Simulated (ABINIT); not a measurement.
Runs of ABINIT 10.8.3 (patched build) on TiP. Symmetry: P6_3/mmc, No. 194, hexagonal system. The conventional cell has a = 4.234 Å, b = 4.234 Å, c = 4.871 Å, α = 90.00°, β = 90.00°, γ = 120.00°. Ti (site symmetry -6m2) has 5 P at 2.44 Å as nearest neighbours. P (site symmetry -6m2) is surrounded by 5 Ti at 2.44 Å. The cell comes from a database or a generator and needn't be the stable form of this composition.

```tsv
task	level	potentials or basis	cell	k mesh	cutoff (eV)	cell freedom (optcell)	cutoff smearing ecutsm (Ha)	optimiser (ionmov)	force stop (Ha/bohr)	fine-grid cutoff	gap on the mesh (eV)	pressure (GPa)	relaxed volume (Å³/atom)
relaxation of cell and atoms	LDA	JTH PAW LDA v2.0	relaxed	7 × 7 × 6	544	2	0.5	2	5e-05	1088.46 eV	none	0.0	17.88
relaxation of cell and atoms	PBEsol	PseudoDojo NC SR PBEsol v0.4.1 standard	relaxed	5 × 5 × 4	1143	2	0.5	22	5e-05	-	none	0.0	(a)
single point	PBE	JTH PAW PBE v2.0	atoms moved at random, drawn with an rms of 0.05 Å	7 × 7 × 6	544	-	-	-	-	1088.46 eV	none	0.6	-
single point	PBE	JTH PAW PBE v2.0	as given	7 × 7 × 6	544	-	-	-	-	1088.46 eV	none	0.2	-
```

Alike in all rows: no spin polarisation; smearing fermi-dirac 0.05 eV.

Question: Estimate the missing entries.

Answer: (a) 18.28.

A gap of «none» marks a metal or a gap under the smearing width.

Wall-clock times with 4 atoms in the input: PBE single point (2 runs), 56 s to 4.8 min each; LDA cell relaxation, 5.4 min; PBEsol cell relaxation, 11 min. They ran on one thread of Arm Neoverse V2. Launch command: `abinit run.abi > log 2>&1`. This isn't a like-for-like benchmark. The hosts were shared with other jobs.
